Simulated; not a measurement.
**A run on NaMgH₄SO₆F**

```yaml
crystal:
  lattice:
    - [5.734, 0.0, 0.0]
    - [0.0, 7.214, 0.0]
    - [-2.8406352649, 0.0, 6.6181262674]
  atoms:
    - { symbol: Na, position: [0.6273361859, 0.75, 0.1937349951] }
    - { symbol: Na, position: [0.3726638141, 0.25, 0.8062650049] }
    - { symbol: Mg, position: [0.0, 0.0, 0.0] }
    - { symbol: Mg, position: [0.0, 0.5, 0.0] }
    - { symbol: H, position: [0.3025052277, 0.5952213274, 0.3763392813] }
    - { symbol: H, position: [0.6974947723, 0.0952213274, 0.6236607187] }
    - { symbol: H, position: [0.6974947723, 0.4047786726, 0.6236607187] }
    - { symbol: H, position: [0.3025052277, 0.9047786726, 0.3763392813] }
    - { symbol: H, position: [0.4289712481, 0.4283117096, 0.3081662574] }
    - { symbol: H, position: [0.5710287519, 0.9283117096, 0.6918337426] }
    - { symbol: H, position: [0.5710287519, 0.5716882904, 0.6918337426] }
    - { symbol: H, position: [0.4289712481, 0.0716882904, 0.3081662574] }
    - { symbol: S, position: [0.8483851905, 0.25, 0.307454277] }
    - { symbol: S, position: [0.1516148095, 0.75, 0.692545723] }
    - { symbol: O, position: [0.7949355837, 0.4185473697, 0.1752406143] }
    - { symbol: O, position: [0.2050644163, 0.9185473697, 0.8247593857] }
    - { symbol: O, position: [0.2050644163, 0.5814526303, 0.8247593857] }
    - { symbol: O, position: [0.7949355837, 0.0814526303, 0.1752406143] }
    - { symbol: O, position: [0.657155652, 0.25, 0.4070013157] }
    - { symbol: O, position: [0.342844348, 0.75, 0.5929986843] }
    - { symbol: O, position: [0.1074745446, 0.25, 0.462458046] }
    - { symbol: O, position: [0.8925254554, 0.75, 0.537541954] }
    - { symbol: O, position: [0.3296461358, 0.5436889797, 0.2597802894] }
    - { symbol: O, position: [0.6703538642, 0.0436889797, 0.7402197106] }
    - { symbol: O, position: [0.6703538642, 0.4563110203, 0.7402197106] }
    - { symbol: O, position: [0.3296461358, 0.9563110203, 0.2597802894] }
    - { symbol: F, position: [0.8814912867, 0.75, 0.0189644119] }
    - { symbol: F, position: [0.1185087133, 0.25, 0.9810355881] }
kpoints:
  mp_grid: { grid: [4, 3, 3] }
scf:
  max_iter: 75
hamiltonian:
  xc: pbe
  pseudopotentials: { kind: paw }
output:
  forces: true
  stress: true
  populations: true
  efg:
    quadrupole_moments_barn: { Na: 0.104, Mg: 0.1994, H: 0.00285783, S: -0.0694, O: -0.02558 }
    contact_densities: true
```

```sh
dft run input.yaml --threads 1 --pin off --max-ram 3072MiB --backend cpu --events-out ev --progress --plain --runs-dir out
```

Task: Does this calculation finish, and if not, why?

Result: The input was rejected before any iteration. The input holds no occupation method. The program says:

```
Error: YAML parse error: `scf.occupations.method` is required: fixed only where the cell keeps a band gap throughout the run, explicit beside scf.occupations.values (under evaluate: without them), else a smearing such as fermi_dirac (scf.occupations.width is optional; its entry in the input reference gives the default)
```

Against a sound input the change was `scf.occupations`: {method: fermi_dirac, width: 0.02} → not typed; `scf.max_iter`: not typed → 75.

With the sound settings the run converges and gives V_zz (10²¹ V/m²) Na -0.83 (η 0.44), Mg -1.05 (η 0.85), H5 3.45 (η 0.13), H9 3.21 (η 0.13), S -1.92 (η 0.61), O15 13.85 (η 0.15), among others; a site carries the number of its first atom in the input. These hold for the positions as typed, which a relaxation reached. The lattice is static: at room temperature water may turn and average the couplings of its hydrogen. The entry's hydrogen positions were far off; the other atoms hardly move on relaxation.
